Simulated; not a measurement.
## AlGaN$_{2}$ (P3m1), a film clamped to a substrate

These are results of an electronic-structure code, DFT PBEsol, scalar-relativistic, plane waves, PAW, not measurements. Settings: plane waves to 420 eV, k-mesh 9×9×6 (Γ-centred), Gaussian smearing 0.05 eV. No spin polarisation. Energies are free energies at this smearing, counted from the undisturbed cell; pressure is positive in compression.

The undisturbed cell (as given, not relaxed at this level; it stands at 0.2 GPa, and it needn't be the usual structure):

```
Al Ga N
1.0
     3.14528    0.00000    0.00000
    -1.57264    2.72389    0.00000
     0.00000    0.00000    5.09689
Al Ga N
1 1 2
Direct
  0.00000 0.00000 0.99926
  0.66667 0.33333 0.49717
  0.66667 0.33333 0.11180
  0.00000 0.00000 0.62816
```

The cell (4 atoms, V0 = 43.67 Å³) is strained by p along both x and y and by q along z, fractional coordinates fixed. τp = (1/V0) ∂E/∂p = (σxx + σyy)(1 + p)(1 + q) and τq = (1/V0) ∂E/∂q = σzz(1 + p)², with tension positive.

| p | q | ΔE (meV/atom) | τp (GPa) | τq (GPa) |
| --- | --- | --- | --- | --- |
| 0.000 | 0.000 | 0.00 | -0.29 | -0.17 |
| -0.040 | 0.000 | 66.03 | -51.06 | -5.71 |
| 0.040 | 0.000 | 50.59 | 35.22 | 4.46 |
| 0.000 | -0.040 | 28.09 | -5.79 | -21.59 |
| 0.000 | 0.040 | 21.61 | 4.32 | 15.17 |

Get the second derivatives of the energy density.

Central differences give A = ∂τp/∂p = 1079 GPa (C11 + C22 + 2 C12), C = ∂τq/∂q = 459 GPa (C33) and the cross term B = ∂τq/∂p = 127 GPa (C13 + C23); ∂τp/∂q = 126 GPa must equal B, and any difference shows higher-order terms. Steps this large leave an error of some per cent of A or C in all of these, which can swamp a small B. The ions are clamped.

A film of this crystal grows with z along the normal on a substrate that imposes p. How does its thickness respond, and what does the misfit cost?

Count p and q from the stress-free cell. A free surface needs τq = 0, so q = −(B/C) p = -0.28 p. The energy density left is (A − B²/C) p²/2 = M p², with the biaxial modulus M = 522 GPa; a misfit of 1 % costs 3.55 meV/atom, against 3.67 meV/atom if the thickness were held.

At p = 0.080 the energies along q are 247.7 (q = -0.080), 181.5 (q = 0.000), 298.6 (q = 0.080) meV/atom.

Does the linear rule hold at this misfit?

A parabola through the lowest point and its neighbours has its minimum at q = -0.011, 179.8 meV/atom. With the stress left in the starting cell, τp0 and τq0, linear elasticity gives q = −(τq0 + Bp)/C = -0.022 and E = V0(τp0 p + τq0 q + Ap²/2 + Bpq + Cq²/2)/N = 226.2 meV/atom. The energies differ by more than a tenth, so the quadratic law fails here: the gap holds the anharmonic part, with some error from the wide steps. Cubic terms also shift the vertex of so wide a parabola.

Forces appear on the atoms along this scan, and letting them relax would lower the energy and soften the response.

The film thins only weakly under in-plane tension: the coupling B is small beside C, so letting the thickness adjust lowers the cost of a 1 % misfit only from 3.67 to 3.55 meV/atom. In this wurtzite-like network of polar covalent bonds, fixed fractional coordinates make the metal–N bonds along z scale with the cell height, so strain that bond angles could partly absorb must stretch or compress bonds. Wurtzite AlN and GaN are known to contract distinctly more along the normal than q = -0.28 p implies; the clamped ions are the likely cause, since internal relaxation raises C13 and lowers C33.

Compression costs more than equal extension along both strain paths, as expected when short-range repulsion steepens the bond potential on one side and bonds weaken on the other. The same softening explains why the energy at p = 0.080 falls below the quadratic estimate. The misfit energy alone gives no critical thickness, which also depends on the cost of forming dislocations.

Time and hardware: 19 of the runs behind this (PBEsol single point; inputs of 4 atoms) took 1.5 to 2.6 s of wall time each (median 1.9 s), on one thread (processor not recorded). Launch command: `dft run input.yaml --threads 1 --pin off --max-ram 1228MiB --backend cpu --events-out ev --progress --plain --runs-dir out`. The program was a development build.
